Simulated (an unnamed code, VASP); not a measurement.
AgBr in VASP and in the unnamed code

Contents of INCAR:

```
SYSTEM = AgBr
PREC = Accurate
ENCUT = 520
EDIFF = 1E-7
ISMEAR = -1
SIGMA = 0.05
LREAL = .False.
LASPH = .True.
NELM = 100
ALGO = Normal
ISIF = 2
LWAVE = .False.
LCHARG = .False.
GGA = PS
NBANDS = 16
```

Contents of KPOINTS:

```
regular mesh
0
Gamma
  8 8 8
  0 0 0
```

The input POSCAR:

```
AgBr
1.0
    0.0000000000      2.9264417423      2.9264417423
    2.9264417423      0.0000000000      2.9264417423
    2.9264417423      2.9264417423      0.0000000000
Ag Br
1 1
Direct
    0.0000000000      0.0000000000      0.0000000000
    0.5000000000      0.5000000000      0.5000000000
```

Contents of input.yaml:

```yaml
crystal:
  lattice:
    - [0.0, 2.9264417423, 2.9264417423]
    - [2.9264417423, 0.0, 2.9264417423]
    - [2.9264417423, 2.9264417423, 0.0]
  atoms:
    - { symbol: Ag, position: [0.0, 0.0, 0.0] }
    - { symbol: Br, position: [0.5, 0.5, 0.5] }
hamiltonian:
  xc: pbesol
  pseudopotentials: { kind: paw }
kpoints:
  mp_grid: { grid: [8, 8, 8] }
scf:
  occupations: { method: fermi_dirac, width: 0.05 }
output:
  forces: true
  stress: true
  eigenvalues: true
```

Change from the starting cell: volume scaled by 1.06.

Alike in both runs: task single point; functional PBEsol; k mesh 8 × 8 × 8; occupations fermi-dirac, width 0.05 eV; no spin polarisation.

```csv
,VASP,unnamed code
version,VASP 6.6.1,unnamed code
potentials or method,"VASP PAW PBE potentials, release 64 (Ag, Br)",unnamed-code PAW
plane-wave cutoff (eV),520,420
valence electrons in the cell,18,26
```

|  | VASP | unnamed code | unnamed code less VASP |
| --- | --- | --- | --- |
| gap on the k mesh at the Fermi level (eV) | 0.52 | 0.52 | 0.000 |
| least direct gap on the mesh (eV) | 2.27 | 2.27 | +0.001 |
| pressure (GPa) | -3.8 | -3.8 | +0.04 |

The functional is the same, so the differences come from potentials, cutoffs and numerics. The two sets of potentials don't hold the same shells in valence.

Caveats: the PAW data sets were made with another functional, which shifts forces and pressure a little (VASP); the PAW data sets come from PBE, with cores solved anew for the run's functional, which leaves a small shift of forces and pressure (unnamed code). A k mesh can miss the band edges.

Time and hardware:

- unnamed code: 0.93 s of wall time on 2 threads of an Arm Neoverse V1, started by `dft run input.yaml --threads 2 --pin off --max-ram 5120MiB --backend cpu --events-out ev --progress --plain --runs-dir out`.

Each run was timed once on a shared host, so it is rough. A time includes anything else that the run computed. The unnamed code was a development build.
